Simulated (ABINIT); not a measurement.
A calculation with ABINIT 10.8.3 (patched build) of GaN (ASE script, structure from a POSCAR):

File run.py:

```python
import json, os
import numpy as np
from ase.units import GPa
from ase.calculators.abinit import Abinit, AbinitProfile
from ase.io import read

atoms = read('POSCAR')

profile = AbinitProfile(command='abinit', pp_paths=[os.path.abspath('pseudos')])
params = dict(
    pps='pawxml', xc='PBE',
    chksymtnons=0,
    tolsym=1e-06,
    ecut=707.496,
    pawecutdg=1306.1465,
    pawxcdev=0,
    pawovlp=30,
    kptopt=1,
    ngkpt=[11, 11, 11],
    nshiftk=1,
    shiftk=[0.0, 0.0, 0.0],
    ixc=11,
    nband=13,
    occopt=3,
    tsmear=0.05,
    nstep=100,
    tolvrs=1e-09,
    prtwf=0,
    prtden=0,
)

atoms.calc = Abinit(profile=profile, directory='run', **params)
energy = atoms.get_potential_energy()
forces = atoms.get_forces()
stress = atoms.get_stress()
print(f'energy {energy:.6f} eV')
print('forces (eV/A)')
print(np.round(forces, 5))
print('stress (GPa, Voigt, tension positive)', np.round(stress / GPa, 4))
json.dump(dict(energy=energy, forces=forces.tolist(), stress=stress.tolist(), cell=atoms.cell.tolist(), frac=atoms.get_scaled_positions(wrap=False).tolist()), open('results.json', 'w'))
```

The input POSCAR:

```
GaN
1.0
    0.1762338800      2.1539029300      2.1171775100
    2.4553356000      0.1589258100      2.1344855800
    2.4741068700      2.1899822700      0.1401545300
Ga N
1 1
Direct
    0.9615268000      0.0024705200      0.0485925200
    0.7884732000      0.7475294800      0.7014074800
```

Potentials or basis: JTH PAW PBE v2.0.

The run is started by

```console
$ python run.py
```

The cell comes from a database or a generator and needn't be the stable form of this composition.

**Question.** Write the same calculation in another form: native input, structure from a POSCAR.

**Answer.** As run:

Contents of run.abi:

```
# Pseudopotentials
pp_dirpath "./"
pseudos "Ga.GGA_PBE-JTH.xml, N.GGA_PBE-JTH.xml"

# Structure
structure "poscar:POSCAR"
natom 2
chkprim 0
chksymtnons 0
tolsym 1.0e-6

# Plane-wave basis
ecut 26.0
pawecutdg 48.0
pawxcdev 0
pawovlp 30

# k points
kptopt 1
ngkpt 11 11 11
nshiftk 1
shiftk 0.0 0.0 0.0

# Exchange and correlation
ixc 11

# Bands and occupations
nband 13
occopt 3
tsmear 0.00183747

# SCF cycle
nstep 100
tolvrs 1.0e-9

# Output
iomode 3
prtwf 0
prteig 0
prtebands 0
enunit 1
prtden 1
prtvha 1
prtvclmb 1
prtpot 1
```

File POSCAR:

```
GaN
1.0
    0.1762338800      2.1539029300      2.1171775100
    2.4553356000      0.1589258100      2.1344855800
    2.4741068700      2.1899822700      0.1401545300
Ga N
1 1
Direct
    0.9615268000      0.0024705200      0.0485925200  Ga
    0.7884732000      0.7475294800      0.7014074800  N
```

Potentials or basis: JTH PAW PBE v2.0.

Command:

```console
$ abinit run.abi > log 2>&1
```

Both were run:

|  | ASE script, structure from a POSCAR | native input, structure from a POSCAR |
| --- | --- | --- |
| Pressure | 55.9 GPa | 55.9 GPa |
| Largest force | 8.357 eV/Å | 8.357 eV/Å |
| Band gap on the k mesh | 1.72 eV, direct | 1.72 eV, direct |

Keys that steer only the numerical path or the files written may differ.

Caveat: so large a pressure means that the cell lies far from this level's equilibrium, or that cutoff or potentials fall short; forces of over 1 eV/Å show positions far from the minimum, so gaps and moduli don't describe the material at rest; the atomic spheres overlap.

Two timed runs behind this (PBE single point; inputs of 2 atoms) took 4.7 min of wall time each, on one thread of Arm Neoverse V1. The hosts were shared with other jobs.
